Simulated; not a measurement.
CaCd₂As₂ (started from an entry of an open crystallographic database) at its r2SCAN geometry, run in a plane-wave code at 2 levels of theory. No spin polarisation and no zero-point or thermal motion.

The LDA input:
```yaml
crystal:
  lattice:
    - [4.408833955, 0.0, 0.0]
    - [-2.2044169775, 3.8181622061, 0.0]
    - [0.0, 0.0, 7.1920941493]
  atoms:
    - { symbol: Ca, position: [0.0, 0.0, 0.0] }
    - { symbol: Cd, position: [0.3333333333, 0.6666666667, 0.6336383032] }
    - { symbol: Cd, position: [0.6666666667, 0.3333333333, 0.3663616968] }
    - { symbol: As, position: [0.3333333333, 0.6666666667, 0.2373623158] }
    - { symbol: As, position: [0.6666666667, 0.3333333333, 0.7626376842] }
kpoints:
  mp_grid: { grid: [6, 6, 4] }
  band_path:
    path:
      - [0.0, 0.0, 0.0]
      - [0.5, 0.0, 0.0]
      - [0.3333333333, 0.3333333333, 0.0]
      - [0.0, 0.0, 0.5]
      - [0.5, 0.0, 0.5]
      - [0.3333333333, 0.3333333333, 0.5]
    npoints: 1
hamiltonian:
  xc: lda
scf:
  occupations: { method: fixed }
  n_extra_bands: 5
output:
  forces: true
  stress: true
  eigenvalues: true
```

Main results, then, where recorded, the levels near the gap in eV from the Fermi energy (columns number the bands from 0), one row a point of the path (Γ, M, K, A, L, H):
```
Crystal: 5 atoms, lattice volume = 121.069 Å³
Symmetry: 12 space group operations
Space group: P-3m1 (ITA 164)
```
```
Basis set: ecut = 420 eV, 2347 PW (Γ)
k-points: 24 of 144
SCF converged after 8 iterations
Free energy (F): -27558.677795 eV
Fermi energy:    10.043072 eV
--- Forces (eV/Å), atoms counted from 1 ---
  atom   1  Ca      0.00000      0.00000      0.00000
  atom   2  Cd      0.00000      0.00000    -0.01223
  atom   3  Cd      0.00000      0.00000      0.01223
  atom   4  As      0.00000      0.00000      0.08104
  atom   5  As      0.00000      0.00000    -0.08104
--- Stress (GPa, compression-positive) ---
       -3.895653       0.000000       0.000000
        0.000000      -3.895653       0.000000
        0.000000       0.000000      -3.926571
  P = ⅓ Tr σ = -3.9060 GPa (-39.060 kbar)
```
```tsv
band_35	band_36	band_37	band_38	band_39	band_40	band_41	band_42
-1.294	-1.294	-0.279	0.000	0.000	0.078	0.667	2.223
-4.216	-3.017	-2.167	-2.134	-1.293	0.912	2.119	2.573
-4.515	-3.860	-2.397	-2.397	-1.944	2.264	2.513	2.513
-2.089	-0.915	-0.915	-0.590	-0.590	0.429	1.429	2.529
-4.881	-2.334	-2.222	-1.197	-1.064	1.273	1.539	1.668
-4.797	-3.376	-2.726	-1.555	-1.555	1.790	1.790	3.162
```

LDA gives a direct gap of 0.08 eV at Γ. (So small a gap could close between the points sampled.)

Task: Another run on the same cell gave
```
Basis set: ecut = 500 eV, 3027 PW (Γ)
k-points: 24 of 144
SCF converged after 8 iterations
Free energy (F): -28090.914645 eV
Fermi energy:    10.160246 eV
--- Forces (eV/Å), atoms counted from 1 ---
  atom   1  Ca      0.00000      0.00000      0.00000
  atom   2  Cd      0.00000      0.00000      0.00245
  atom   3  Cd      0.00000      0.00000    -0.00245
  atom   4  As      0.00000      0.00000    -0.00156
  atom   5  As      0.00000      0.00000      0.00156
--- Stress (GPa, compression-positive) ---
       -0.007277       0.000000       0.000000
        0.000000      -0.007277       0.000000
        0.000000       0.000000       0.018210
  P = ⅓ Tr σ = 0.0012 GPa (0.012 kbar)
```
```tsv
band_35	band_36	band_37	band_38	band_39	band_40	band_41	band_42
-1.277	-1.277	-0.143	0.000	0.000	0.768	1.122	2.747
-4.165	-3.039	-2.190	-2.086	-1.287	1.379	2.631	3.057
-4.467	-3.871	-2.393	-2.393	-1.981	2.735	3.045	3.045
-2.028	-0.879	-0.879	-0.589	-0.589	1.065	1.971	3.045
-4.858	-2.312	-2.227	-1.222	-1.085	1.786	2.092	2.120
-4.772	-3.403	-2.718	-1.557	-1.557	2.310	2.310	3.748
```
Which level of theory and mesh gave it?

Result: It is r2SCAN, on 6×6×4; the blocks that differ from the first input, but for the band path:
```yaml
hamiltonian:
  xc: r2scan
```
The r2SCAN gap is direct at Γ: 0.77 eV. The mean stress is close to zero (0.00 GPa).

Totals of different functionals can't be compared.

The runs are scalar-relativistic, without spin-orbit coupling.
